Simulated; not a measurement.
Input of a run:

The input input.yaml:

```yaml
crystal:
  lattice:
    - [2.1583991894, 1.246152353, 8.2915284248]
    - [-2.1583991894, 1.246152353, 8.2915284248]
    - [0.0, -2.492304706, 8.2915284248]
  atoms:
    - { symbol: Bi, position: [0.607435, 0.607435, 0.607435] }
    - { symbol: Te, position: [0.19482, 0.19482, 0.19482] }
    - { symbol: Te, position: [0.022723, 0.022723, 0.022723] }
    - { symbol: Te, position: [0.776523, 0.776523, 0.776523] }
hamiltonian:
  xc: revpbe
  pseudopotentials: { kind: paw }
kpoints:
  mp_grid: { grid: [4, 4, 4] }
  band_path:
    path:
      - [[0.0, 0.0, 0.0], [0.5, 0.0, 0.0], [0.5, 0.181725171, -0.181725171]]
      - [[0.818274829, 0.5, 0.181725171], [0.5, 0.5, 0.5], [0.0, 0.0, 0.0], [0.3408625855, 0.0, -0.3408625855]]
      - [[0.6591374145, 0.3408625855, 0.0], [0.5, 0.5, 0.0], [0.6591374145, 0.6591374145, 0.181725171], [0.5, 0.5, 0.5]]
      - [[0.5, 0.0, 0.0], [0.818274829, 0.3408625855, 0.3408625855]]
    npoints: 14
scf:
  occupations: { method: fermi_dirac, width: 0.05 }
  n_extra_bands: 10
output:
  forces: true
  stress: true
  eigenvalues: true
  fatbands: true
```

Potentials or basis: built-in PAW.

Launch:

```sh
$ dft run input.yaml --threads 2 --pin off --max-ram 5632MiB --backend cpu --events-out ev --progress --plain --runs-dir out
```

Q: Predict the band gap on the k mesh.

A: None (metal or under the smearing width).

Q: Predict the largest force.

A: 0.150 eV/Å.

Q: What does it give for the pressure?

A: 0.8 GPa.

Stress tensor (GPa, compression positive):
```
1.16 0.00 0.00
0.00 1.16 0.00
0.00 0.00 0.13
```

Caveat: the k mesh is coarse (spacing up to 0.42 Å⁻¹), so the values aren't converged; spin-orbit coupling is left out, which moves the levels of the heavy elements; the PAW data sets come from PBE, with cores solved anew for the run's functional, which leaves a small shift of forces and pressure.

Cost: the revPBE band structure behind this (4 atoms in its input) took 22 s of wall time on 2 threads of Intel Xeon Platinum 8375C (Ice Lake), with a peak memory of 0.68 GiB. The host was shared with other jobs. The program was a development build.
